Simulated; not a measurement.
## Structures of Ge$_{2}$Mo: which is lowest?

Plane-wave DFT with scalar-relativistic PAW potentials, cutoff 420 eV, Γ-centred meshes chosen by cell and gap, Gaussian smearing with energies taken to zero width. Every cell was relaxed (cell and atoms) in a run of its own, within the symmetry of its start. Functional: PBE.

Relaxed structures (starts from databases or built by putting these elements on another compound's sites):
A. I4/mmm, 3 atoms in the computed cell, a = 3.337 Å, c = 8.287 Å; sites (symmetry × multiplicity) Ge 4mm × 4, Mo 4/mmm × 2; start: database
B. Pnma, 12 atoms in the computed cell, a = 6.401 Å, b = 3.477 Å, c = 8.638 Å; sites (symmetry × multiplicity) Ge .m. × 4 + .m. × 4, Mo .m. × 4; start: database
C. I4_1/amd, 6 atoms in the computed cell, a = 5.001 Å, c = 9.086 Å; sites (symmetry × multiplicity) Ge 2mm. × 8, Mo -4m2 × 4; start: built

**Question.** Rank them by energy. Could pressure change the order?

**Answer.**
| structure | group | E − E(lowest) (meV/atom) | V (Å³/atom) | gap on mesh (eV) |
| --- | --- | --- | --- | --- |
| B | Pnma | 0.0 | 16.02 | 0.00 |
| A | I4/mmm | 20.9 | 15.38 | 0.00 |
| C | I4_1/amd | 483 | 18.94 | 0.00 |

B is lowest, 21 meV/atom under A. A is denser by 0.65 Å³/atom, so pressure favours it: ΔE/ΔV, with ΔE in eV and 1 eV/Å³ = 160.2 GPa, gives about 5 GPa for equal enthalpy if both cells were rigid, a rough figure since the two compress differently. Other structures may lie lower than all of these, and vibrations aren't counted.

Time and hardware: 3 timed runs behind this (PBE cell relaxation; inputs of 3 to 12 atoms) needed 2.4 to 7.1 min of wall time each, on one thread of Arm Neoverse V1 or Intel Xeon 6975P-C (Granite Rapids), where recorded. Launch command of the longest: `dft run input.yaml --threads 1 --pin off --max-ram 2560MiB --backend cpu --events-out ev --progress --plain --runs-dir out`. Some hosts were shared with other jobs. The program was a development build.
